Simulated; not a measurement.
The system is CuS.

```
Cu S
1.0
     0.00000    2.43990    2.43990
     2.43990    0.00000    2.43990
     2.43990    2.43990    0.00000
Cu S
1 1
Direct
  0.00000 0.00000 0.00000
  0.50000 0.50000 0.50000
```

Measurements of this composition are mostly on another form, of space group No. 194.

Program: an electronic-structure code. Alike in all runs: cell as given; k mesh 9 × 9 × 9. Hardware: 1 thread of Arm Neoverse V1, on a shared host.

Order these runs on this cell by their wall time, lowest first.
A. task band structure; level PBEsol; potentials or basis PseudoDojo standard (PBEsol files); spin collinear, random start; cutoff (eV) 1252; smearing gaussian 0.05 eV; points for each segment of the path 14
B. task band structure; level PBEsol; potentials or basis built-in PAW; spin collinear, ferromagnetic start; cutoff (eV) 420; smearing fermi-dirac 0.1 eV; driver chain; points for each segment of the path 14
C. task density of states; level PBEsol+D3(BJ); potentials or basis PseudoDojo stringent (PBEsol files); spin off; cutoff (eV) 1415; smearing methfessel-paxton 0.05 eV

B (4.5 s), C (9.9 s), A (35 s).

Not every run made on this cell is shown here.
